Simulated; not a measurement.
## A series in volume per atom on ScAg

Results calculated with an electronic-structure code, not measured. Periodic Kohn-Sham DFT of a crystal at fixed atoms; pressure and stress are positive in compression; the energy is the free energy less that of spherical unpolarised free atoms; site moments are those in the method's own spheres, positive along +z.

Cell of the first row (space group Pm-3m, No. 221):
```
CELL_PARAMETERS angstrom
3.37490 0.00000 0.00000
0.00000 3.37490 0.00000
0.00000 0.00000 3.37490
ATOMIC_POSITIONS crystal
Sc 0.50000 0.50000 0.50000
Ag 0.00000 0.00000 0.00000
```

Settings of every row: method all-electron LAPW; functional PBEsol; relativity scalar; k mesh 10x10x10; filling fermi-dirac; smearing width 0.05 eV; basis error target 0.25 meV/atom; nucleus gaussian.

Atom start moment: 0 on all atoms.

Limits: the cell comes from a prototype or a list of computed structures and needn't be the stable phase.

```
row  volume per atom (Å³)  energy less free atoms (eV/atom)  pressure (GPa)
  1                19.219                           -4.4157           0.735
  2                 19.62                           -4.4151          -1.139
  3                 20.02                           -4.4102           -2.81
  4                20.421                                 ?               ?
  5                20.821                           -4.3888          -5.626
```

Question: what energy less free atoms and pressure should row 4 give?

Worked fit of energy less free atoms. Take u = (V_r/V)^(2/3) − 1 with V_r = 19.82 Å³ an atom, which is twice the finite (Eulerian) strain; such expansions in the strain, on which the Birch-Murnaghan equation of state is built, carry the rest volume and the bulk modulus. The shown rows have u = 0.02074, 0.00678, -0.00667, -0.03231. Least squares give energy less free atoms = −4.41317 − 0.3688 × u + 11.927 × u² eV/atom; a straight line predicts inner rows, each left out in turn, worse (root mean square 0.0052 against 4.9e-05 eV/atom). All shown rows lie on it to the printed digit. Its lowest point lies at u = 0.0155, or V = 19.37 Å³ an atom, and the curvature there gives the bulk modulus at fixed shape and fractions, B = (4/9)(1 + u)² E″(u)/V = 90.4 GPa. The withheld row has u = -0.01972, so the fit gives −4.41317 − 0.3688 × (-0.01972) + 11.927 × (-0.01972)² = -4.4013 eV/atom.

The calculation gave -4.4012 eV/atom. The fit lies 0.0001 eV/atom (0.37 % of the column's range) below it, one unit of the last digit.

Worked fit of pressure. Take u = (V_r/V)^(2/3) − 1 with V_r = 19.82 Å³ an atom, which is twice the finite (Eulerian) strain; such expansions in the strain, on which the Birch-Murnaghan equation of state is built, carry the rest volume and the bulk modulus. The shown rows have u = 0.02074, 0.00678, -0.00667, -0.03231. Least squares give pressure = −1.998 + 124.159 × u + 367.37 × u² GPa; a straight line predicts inner rows, each left out in turn, worse (root mean square 0.16 against 0.00059 GPa). All shown rows lie on it to the printed digit. The pressure vanishes at u = 0.0154, or V = 19.37 Å³ an atom, and there the bulk modulus at fixed shape and fractions is B = −V dP/dV = (2/3)(1 + u) dP/du = 91.7 GPa. The withheld row has u = -0.01972, so the fit gives −1.998 + 124.159 × (-0.01972) + 367.37 × (-0.01972)² = -4.304 GPa.

The calculation gave -4.3 GPa. The fit lies 0.004 GPa (0.063 % of the column's range) below it; its largest miss of a shown row is 0.000 GPa.

Run times: 5 timed runs behind this (inputs of 2 atoms) took 15 to 23 s of wall time each (median 16 s), on one thread (processor not recorded). Launch command: `dft run input.yaml --threads 1 --pin off --max-ram 2048MiB --backend cpu --events-out ev --progress --plain --runs-dir out`. The program was a development build.
